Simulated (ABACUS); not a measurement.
K:

```
CELL_PARAMETERS angstrom
0.00000 3.39187 3.39187
3.39187 0.00000 3.39187
3.39187 3.39187 0.00000
ATOMIC_POSITIONS crystal
K 0.00000 0.00000 0.00000
```

This isn't the form of K at room conditions, which is bcc.

* Program: ABACUS 3.10.1
* Task: single point
* Functional: PBE
* Potentials or basis: PseudoDojo NC SR 0.4.1 PBE standard
* Cutoff: 1007 eV
* Density cutoff: 4027 eV
* Basis: plane waves
* k mesh: 7 × 7 × 7
* Occupations: fermi-dirac, width 0.05 eV
* Spin: no spin polarisation

On this cell: pressure -0.2 GPa; band gap on the k mesh none (metal or under the smearing width).

The same run follows on a disturbed copy (cell strained at random at fixed volume):

```
K
1.0
     0.03724    3.46883    3.28432
     3.35587    0.01206    3.30951
     3.40630    3.54444   -0.03837
K
1
Direct
  0.99625 0.00324 0.00264
```

Q: What changes?

A: The energy (extrapolated to zero smearing) moves by +2.0 meV/atom; pressure -0.2 GPa; band gap on the k mesh none (metal or under the smearing width).

Stress tensor (GPa, compression positive):
```
-0.15 -0.07  0.02
-0.07 -0.28  0.06
 0.02  0.06 -0.13
```

Of two timed runs behind this (PBE single point), the shorter took 6.2 s of wall time and the longer 50 s, on 4 MPI ranks of Intel Xeon 6975P-C (Granite Rapids). Launch command: `OMP_NUM_THREADS=1 mpirun -np 4 abacus > log`. The hosts were shared with other jobs, which can slow a run.
